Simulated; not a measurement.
**HfPRu: properties at the relaxed cell**

One table from this session's results is given with a row withheld; the runs are named, their logs left out.

Computed with an electronic-structure code (DFT PBE, scalar-relativistic, plane waves, PAW, unless a step's input says otherwise).

### The structure to begin with

The structure is hexagonal, space group P-62m (No. 189). The conventional cell has a = 6.436 Å, b = 6.436 Å, c = 3.789 Å, α = 90.00°, β = 90.00°, γ = 120.00°. Around Hf (site symmetry m2m) lie 5 P at 2.68 to 2.71 Å and 6 Ru at 2.89 to 3.00 Å. P (site symmetry -6) has 3 Ru at 2.48 Å and 6 Hf at 2.71 Å as nearest neighbours. P (site symmetry -62m) is surrounded by 6 Ru at 2.47 Å and 3 Hf at 2.68 Å. Ru (site symmetry m2m) has 4 P at 2.47 to 2.48 Å and 2 Ru at 2.74 Å as nearest neighbours.

As a file:

```
Hf P Ru
1.0
     6.43624    0.00000    0.00000
    -3.21812    5.57395    0.00000
     0.00000    0.00000    3.78941
Hf P Ru
3 3 3
Direct
  0.00000 0.58412 0.50000
  0.41588 0.41588 0.50000
  0.58412 0.00000 0.50000
  0.66667 0.33333 0.00000
  0.33333 0.66667 0.00000
  0.00000 0.00000 0.50000
  0.24591 0.00000 0.00000
  0.75409 0.75409 0.00000
  0.00000 0.24591 0.00000
```

It goes back to an entry of the Materials Project, which need not be the stable form.

This cell was relaxed beforehand with the same method: volume 15.11 Å³/atom, gap on the mesh none (metal).

Set-up of the first run:

File input.yaml:

```yaml
crystal:
  lattice:
    - [6.4362373997, 0.0, 0.0]
    - [-3.2181186998, 5.5739450929, 0.0]
    - [0.0, 0.0, 3.789405912]
  atoms:
    - { symbol: Hf, position: [0.0, 0.5841180749, 0.5] }
    - { symbol: Hf, position: [0.4158819251, 0.4158819251, 0.5] }
    - { symbol: Hf, position: [0.5841180749, 0.0, 0.5] }
    - { symbol: P, position: [0.6666666667, 0.3333333333, 0.0] }
    - { symbol: P, position: [0.3333333333, 0.6666666667, 0.0] }
    - { symbol: P, position: [0.0, 0.0, 0.5] }
    - { symbol: Ru, position: [0.245908777, 0.0, 0.0] }
    - { symbol: Ru, position: [0.754091223, 0.754091223, 0.0] }
    - { symbol: Ru, position: [0.0, 0.245908777, 0.0] }
basis:
  ecutwfc: 500
kpoints:
  mp_grid: { grid: [6, 6, 10] }
  band_path:
    path:
      - [[0.0, 0.0, 0.0], [0.5, 0.0, 0.0], [0.33333333, 0.33333333, 0.0], [0.0, 0.0, 0.0], [0.0, 0.0, 0.5], [0.5, 0.0, 0.5], [0.33333333, 0.33333333, 0.5], [0.0, 0.0, 0.5]]
      - [[0.5, 0.0, 0.5], [0.5, 0.0, 0.0]]
      - [[0.33333333, 0.33333333, 0.5], [0.33333333, 0.33333333, 0.0]]
    npoints: 14
hamiltonian:
  xc: r2scan
scf:
  occupations: { method: gaussian, width: 0.1 }
  n_extra_bands: 22
output:
  forces: true
  stress: true
  eigenvalues: true
  populations: true
  dos: { projected: true, de: 0.02, nscf_kmesh: { grid: [9, 9, 15] } }
  bader: true
  write_density: true
  write_potential: true
  elf: true
  volumetric_format: npy
```

Run with:

```console
$ dft run input.yaml --threads 2 --pin off --max-ram 5120MiB --backend cpu --events-out ev --progress --plain --runs-dir out
```

Among the steps run: The same geometry with r2SCAN; The same geometry with PBE with spin-orbit coupling; Level of theory: PBEsol.

One table of the session follows, with a row left open; its other results are not shown here.

| level | pressure (GPa) |
| --- | --- |
| PBE | 0.0 |
| r2SCAN | -3.3 |
| PBE with spin-orbit coupling | ? |
| PBEsol | -6.9 |

**Question.** Estimate the row for PBE with spin-orbit coupling.

The run gave: pressure (GPa): -0.2. In the column «pressure (GPa)» it lies between r2SCAN (-3.3) and PBE (0.0).

All at the geometry relaxed with the first.

Wall time of the runs with 9 atoms in the input, where recorded: PBE cell relaxation, 3.4 min; PBEsol single point, 3.5 min; r2SCAN single point, 5.7 min; PBE single point with spin-orbit coupling, 12 min. They ran on 2 threads of Arm Neoverse V1. The times give a sense of scale, and aren't a controlled comparison. The hosts were shared with other jobs. The program was a development build.
